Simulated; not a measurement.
## Polymorphs of GaI3

These are results of DFT PBE, scalar-relativistic, plane waves, PAW, not measurements. Settings: cutoff 420 eV, Γ-centred meshes no coarser than 0.19 Å⁻¹ for metals and 0.3 Å⁻¹ for insulators (2π included), Gaussian smearing.

These are static lattice energies at zero pressure. The comparison covers the computed candidates alone. For metals, differences of a few meV/atom aren't resolved. Weakly bound directions are ill-defined at this level, which has no dispersion term (GaI3 P2_1/c). Spin–orbit coupling is left out. No run is spin-polarised.

```
#                             started from       space group  atoms  V (Å³/atom)  ΔE (meV/atom)  gap on mesh (eV)
1                            database cell   P2_1/c (No. 14)     16         53.7              0              2.38
2                                ReO3 type   Pm-3m (No. 221)      4         46.4            357              0.00
3  sites of a reported Cu3Pd cell, changed  P4/mmm (No. 123)      4         35.1            612              0.00
4                         BiF3 (D0_3) type   Fm-3m (No. 225)      4         35.0            694              0.00
```

The lowest structure: Space group P2_1/c (No. 14), monoclinic, a = 10.318 Å, b = 6.938 Å, c = 12.644 Å, β = 108.4°. Around Ga lie 2 I at 2.52 Å and 2 I at 2.71–2.72 Å; I on Wyckoff site e (4 atoms of the primitive cell) has 1 Ga at 2.52 Å; I on Wyckoff site e (4 atoms of the primitive cell) has 1 Ga at 2.52 Å; I on Wyckoff site e (4 atoms of the primitive cell) has 2 Ga at 2.71–2.72 Å. Its energy against the elements is -0.485 eV/atom. Formation energies are uncorrected and refer to the lowest elemental structures computed at the same level.

Space group P2_1/c (No. 14). a = 10.318 Å, b = 6.938 Å, c = 12.644 Å, α = 90.00°, β = 108.42°, γ = 90.00°
| atom | site | symmetry | x | y | z |
| --- | --- | --- | --- | --- | --- |
| Ga | 4e | 1 | 0.1878 | 0.9899 | 0.0477 |
| I | 4e | 1 | 0.3241 | 0.1987 | 0.2066 |
| I | 4e | 1 | 0.3084 | 0.7664 | 0.9530 |
| I | 4e | 1 | 0.0050 | 0.2071 | 0.8918 |

The second: Space group Pm-3m (No. 221), cubic, a = 5.704 Å. Around Ga lie 6 I at 2.85 Å; I is coordinated by 2 Ga at 2.85 Å.

Timing: 8 of the runs behind this (inputs of 4 to 16 atoms) took 13 s to 4.2 min of wall time each (median 55 s), on 1 to 4 threads of Arm Neoverse V2 or Intel Xeon 6975P-C (Granite Rapids), where recorded. Some hosts were shared, and the program was a development build.
